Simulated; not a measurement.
Ag:

```
Ag
1.0
    -1.65565    1.65565    1.65565
     1.65565   -1.65565    1.65565
     1.65565    1.65565   -1.65565
Ag
1
Direct
  0.00000 0.00000 0.00000
```

This isn't the form of Ag at room conditions, which is fcc.

Base run:

* Program: an electronic-structure code
* Functional: PBEsol
* Potentials or basis: all-electron LAPW, scalar-relativistic
* Cutoff: 245 eV
* Density cutoff: 978 eV
* Basis error allowed: 0.001 eV/atom
* k mesh: 11 × 11 × 11
* Occupations: fermi-dirac, width 0.05 eV
* Spin: no spin polarisation

Its results: pressure -7.3 GPa.

Question: The run is repeated on the same cell with these changes: functional from PBEsol to r2SCAN. What comes out?

Answer: Pressure -3.7 GPa.

Not every run made on this cell is shown here.

Of two timed runs behind this, the shorter took 5.3 s of wall time and the longer 15 s, on one thread of AMD EPYC (Zen 3) or Arm Neoverse V2. The hosts were shared, and the program was a development build.
